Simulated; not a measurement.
The cell is COD entry 9008767, as deposited and not checked against the literature; nothing was relaxed. The listed cell was then made from it by scaling, straining or moving an atom.

An input for YAs: DFT, PBEsol, all-electron LAPW, scalar-relativistic.

Command: `dft run input.yaml --threads 1 --pin off --max-ram 3072MiB --backend cpu --events-out ev --progress --plain --runs-dir out` The run took 49 s on 1 thread of Arm Neoverse V1, on a shared host, peak memory 0.73 GiB.

```yaml
crystal:
  lattice:
    - [0.0, 2.86407, 2.893]
    - [2.86407, 0.0, 2.893]
    - [2.86407, 2.86407, 0.0]
  atoms:
    - { symbol: "Y", position: [0.0, 0.0, 0.0] }
    - { symbol: As, position: [0.5, 0.5, 0.5] }
kpoints:
  mp_grid: { grid: [12, 12, 12] }
  band_path:
    path:
      - [0.0, 0.0, 0.0]
      - [0.0, 0.5, 0.5]
      - [0.25, 0.75, 0.5]
      - [0.0, 0.5, 0.0]
      - [0.0, 0.0, 0.0]
      - [0.5, 0.5, 0.0]
      - [0.3725125, 0.6274875, 0.0]
      - [-0.3725125, 0.3725125, 0.0]
      - [0.0, 0.0, 0.0]
    npoints: 5
scf:
  occupations: { method: fermi_dirac, width: 0.05 }
hamiltonian:
  xc: pbesol
  pseudopotentials: { kind: all_electron, lapw: { basis_error: 0.00025 } }
output:
  forces: true
  stress: true
  eigenvalues: true
```

The results part of the log:

```
SCF 1 converged in 7 iterations: F = -153549.753782 eV  dr2 = 1.10e-8
NSCF: frozen V_eff on 41 k-points
SCF converged after 7 iterations
Free energy (F): -153549.753782 eV
Harris-Foulkes:  -153549.753782 eV  (|F-HF|=2.91e-10)
Internal energy: -153549.751711 eV  (E = F + TS)
E sigma→0 (E₀):  -153549.752746 eV
Entropy (-TS):   -0.002071 eV (-1.035 meV/atom)
Fermi energy:    12.171878 eV
--- Per-component energies (eV) ---
  E_band       = -4952.115672
  E_kinetic    = 157785.773240
  E_xc         = -5170.981572
  E_electrostatic = -306164.543379  (all electrons and nuclei)
  E_smearing   = -0.002071  (= −TS)
  E_closure    = 0.000000  (closes the sum)
  E_atoms      = -153536.505120  (free atoms, spherical and without spin; not in F)
  Σ components = -153549.753782   (vs F -153549.753782, Δ=0.00e0)
  Basis errors (estimates in eV, not in F): energy 7.9e-5 per atom: plane waves 7.2e-5 (3.9e-5 summed), levels above the bands 2.1e-69, relativity 1.1e-8, radial functions 7.2e-6, core shells 8.3e-13; eigenvalues (radial functions only) 2.7e-7; not estimated: angular momenta, meshes, grids; target (lapw.basis_error) 2.5e-4; muffin-tin radii As 1.436 Å, Y 1.428 Å
--- Forces (eV/Å), atoms counted from 1 ---
  atom   1  Y      0.00000000    -0.00000000     0.00000000
  atom   2  As     0.00000000     0.00000000     0.00000000
  max |Σ_I F_I| component: 2.37e-30 eV/Å
--- Stress (GPa, compression-positive) ---
        0.633928       0.000000       0.000000
        0.000000       0.633928       0.000000
        0.000000       0.000000      -1.100832
  P = ⅓ Tr σ = 0.0557 GPa (0.557 kbar)
--- Band table (eV; the first three rows and the last of 163) ---
  k-point 0: bands = ["-350.2548", "-268.2037", "-268.2008", "-268.2008", "-171.4479", "-133.0787", "-133.0787", "-133.0767", "-133.0690", "-133.0660", "-115.0109", "-115.0077", "-115.0077", "-29.9944", "-22.2799", "-22.2783", "-22.2638", "-22.2638", "-22.2620", "-9.9732", "-9.9710", "-9.9710", "1.0917", "12.6814", "12.7120", "12.7120", "13.4827", "13.5622", "13.5622", "14.3258", "14.3880", "15.9923"]
  k-point 1: bands = ["-350.2548", "-268.2037", "-268.2008", "-268.2008", "-171.4479", "-133.0787", "-133.0787", "-133.0767", "-133.0690", "-133.0660", "-115.0109", "-115.0077", "-115.0077", "-29.9934", "-22.2800", "-22.2784", "-22.2637", "-22.2637", "-22.2619", "-9.9888", "-9.9736", "-9.9718", "1.1738", "11.9317", "12.2205", "12.2446", "13.6796", "13.7257", "13.8316", "14.8636", "14.9301", "16.5205"]
  k-point 2: bands = ["-350.2548", "-268.2037", "-268.2008", "-268.2008", "-171.4479", "-133.0787", "-133.0787", "-133.0767", "-133.0690", "-133.0660", "-115.0109", "-115.0077", "-115.0077", "-29.9906", "-22.2801", "-22.2786", "-22.2637", "-22.2636", "-22.2618", "-10.0348", "-9.9767", "-9.9741", "1.4077", "10.7424", "11.5168", "11.5381", "14.0081", "14.0444", "14.0452", "15.9414", "16.0162", "17.6413"]
  k-point 162: bands = ["-350.2548", "-268.2037", "-268.2008", "-268.2008", "-171.4479", "-133.0787", "-133.0787", "-133.0767", "-133.0690", "-133.0660", "-115.0109", "-115.0077", "-115.0077", "-29.9759", "-22.2777", "-22.2776", "-22.2624", "-22.2622", "-22.2622", "-10.1638", "-10.0451", "-10.0451", "2.0687", "9.3111", "11.4967", "11.4967", "11.6224", "15.4221", "16.5241", "16.7733", "16.7733", "17.7304"]
```
